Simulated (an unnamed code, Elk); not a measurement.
NaI: levels along high-symmetry lines

```yaml
crystal:
  lattice:
    - [0.00000, 3.23640, 3.23640]
    - [3.23640, 0.00000, 3.23640]
    - [3.23640, 3.23640, 0.00000]
  atoms:
    - { symbol: Na, position: [0.00000, 0.00000, 0.00000] }
    - { symbol: I, position: [0.50000, 0.50000, 0.50000] }
```

Atoms are numbered in the order listed.

The cell is COD entry 9008681, as deposited and not checked against the literature; nothing was relaxed.

Spin–orbit coupling is left out, though it moves levels of the heavy atoms by tenths of an eV or more.

Level of theory: DFT, PBE, all-electron APW+lo, Dirac cores, scalar-relativistic bands (Elk 11.2.3 with local patches).

Sampling and basis: a Γ-centred 7×7×7 k mesh, Fermi–Dirac smearing of 0.0272 eV, R·Kmax = 8 on the mean sphere radius, lmax = 10, no spin polarisation; Elk's stock basis has no local orbital for empty d or f shells, so empty levels can lie too high; the unnamed code's LAPW agrees with Elk's plain run of this crystal within 0.15 eV in the gap (where the two part, Elk's levels and gaps are left out).

Points in fractions of the reciprocal vectors of this cell: Γ (0, 0, 0), X (0.5, 0, 0.5), U (0.625, 0.25, 0.625), K (0.375, 0.375, 0.75), L (0.5, 0.5, 0.5), W (0.5, 0.25, 0.75). The path joins them by straight lines in the order Γ–X–U–K–Γ–L–W–X; legs that retrace an earlier one aren't tabulated. Energies are in eV from the top of the valence band.

Task: List the levels at L between -14 and 8 eV.

Result: -10.71, -2.17, -0.28 (×2), 5.11, 7.47 (×2).

Task: List the levels at Γ between -14 and 8 eV.

Result: -11.02, 0.00 (×3), 3.65, 7.97 (×3).

Task: List the levels at K between -14 and 8 eV.

Result: -10.63, -1.63, -1.34, -0.60, 5.22, 6.71.

Task: What is the band gap?

Result: 3.65 eV, direct at Γ.

Task: What is the character of the state at the top of the valence band on the path?

Result: I p 67 % inside the spheres, with 32 % between them (or in higher l).

Task: What is the character of the state at the bottom of the conduction band on the path?

Result: I s 16 %, Na s 12 % inside the spheres, with 72 % between them (or in higher l).

Wall time with 2 atoms in the input: unnamed code, 5.8 s, on one thread (processor not recorded). Time covers all that its run computed. The unnamed code was a development build.
